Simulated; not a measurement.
# TiS (P-6m2): equation of state

How stiff is TiS in PBE, and what volume does it want? The cell is scaled to several volumes.

All numbers are computed with an electronic-structure code; they aren't measurements. Logs are shortened: lines on timing, memory, paths and dates and some standing lists are left out, and cuts for length are marked.

## (1) Starting point

Symmetry: P-6m2, No. 187, hexagonal system. The conventional cell has a = 3.267 Å, b = 3.267 Å, c = 3.217 Å, α = 90.00°, β = 90.00°, γ = 120.00°. Ti (site symmetry -6m2) has 6 S at 2.48 Å as nearest neighbours. Around S (site symmetry -6m2) lie 6 Ti at 2.48 Å.

The cell comes from a database or a generator and needn't be the stable form of this composition.

## (2) Equation of state, PBE

Potentials or basis: all-electron LAPW, scalar-relativistic.

No new run: the results of the series are fitted here.

Results:

```yaml
Equilibrium_volume: 14.89 Å³/atom
Bulk_modulus_at_fixed_shape_and_positions: 143 GPa
Pressure_derivative_of_the_bulk_modulus: 4.4
```

Energy against volume, from the lowest point:
| volume (Å³/atom) | energy (meV/atom) |
| --- | --- |
| 13.978 | 28.00 |
| 14.275 | 12.27 |
| 14.572 | 3.16 |
| 14.870 | 0.00 |
| 15.167 | 2.17 |
| 15.465 | 9.13 |
| 15.762 | 20.38 |

Caveat: the cell was scaled at fixed shape and fractional positions, which overstates the stiffness of a crystal with free parameters, most of all of layers and chains.

A run of the PBE equation of state behind this (2 atoms in its input) took 63 s of wall time on one thread of Intel Xeon 6975P-C (Granite Rapids). The host was shared with other jobs. The program was a development build.
